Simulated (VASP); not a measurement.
Set up this calculation in VASP 6.6.1, as the native input.

```
Task                   : relaxation of cell and atoms
Functional             : PBE
Potentials or basis    : VASP PAW PBE potentials, release 64 (Y_sv, C)
Cutoff                 : 600 eV
k mesh                 : 16 × 16 × 16
Occupations            : gaussian, width 0.1 eV
Spin                   : no spin polarisation
Dipole correction      : no
Further INCAR settings : ALGO = Fast; EDIFF = 1e-06; IBRION = 2; EDIFFG = -0.005; NSW = 100; ISIF = 3
```

The structure of YC2 lies in POSCAR:

```
YC2
1.0
   -1.8385500000      1.8385500000      3.0941000000
    1.8385500000     -1.8385500000      3.0941000000
    1.8385500000      1.8385500000     -3.0941000000
Y C
1 2
Direct
    0.0000000000      0.0000000000      0.0000000000
    0.3951000000      0.3951000000      0.0000000000
    0.6049000000      0.6049000000      0.0000000000
```

These files were run (other wordings do the same):

INCAR

```
SYSTEM = YC2
ALGO     = Fast           ! electronic algorithm
EDIFF    = 1E-6           ! SCF threshold, eV
EDIFFG   = -0.005         ! ionic threshold
ENCUT    = 600            ! plane-wave cutoff, eV
GGA      = PE             ! functional
IBRION   = 2              ! ionic algorithm
ISIF     = 3              ! what is computed and relaxed
ISMEAR   = 0              ! smearing method
LASPH    = .TRUE.         ! aspherical terms in the spheres
LCHARG   = .FALSE.        ! write CHGCAR
LREAL    = .FALSE.        ! projectors in reciprocal space
LWAVE    = .FALSE.        ! write WAVECAR
NELM     = 80             ! most SCF steps
NSW      = 100            ! ionic steps
PREC     = Accurate       ! precision mode
SIGMA    = 0.1            ! smearing width, eV
```

KPOINTS

```
k-points
0
G
  16 16 16
  0 0 0
```

Potentials or basis: VASP PAW PBE potentials, release 64 (Y_sv, C).

The run is started by

```console
$ cat potpaw_PBE.64/Y_sv/POTCAR potpaw_PBE.64/C/POTCAR > POTCAR
$ mpirun -np 1 vasp_std > vasp.out
```

Results of the run:

```yaml
Relaxed_volume: 13.94 Å³/atom
Relaxed_cell: a = 4.042 Å, b = 4.042 Å, c = 4.042 Å, α = 125.91°, β = 125.91°, γ = 80.04°
Space_group_after_relaxing_to_0.05_Å: I4/mmm (No. 139)
Energy_gained_by_relaxing: 0.1 meV/atom
Ionic_steps: 5
Pressure_after_relaxing: 0.0 GPa
Band_gap_on_the_k_mesh: none (metal or under the smearing width)
```

It took 8.7 min on 1 thread of AMD EPYC 9R45 (Zen 5), with other jobs on the host, peak memory 0.41 GiB.
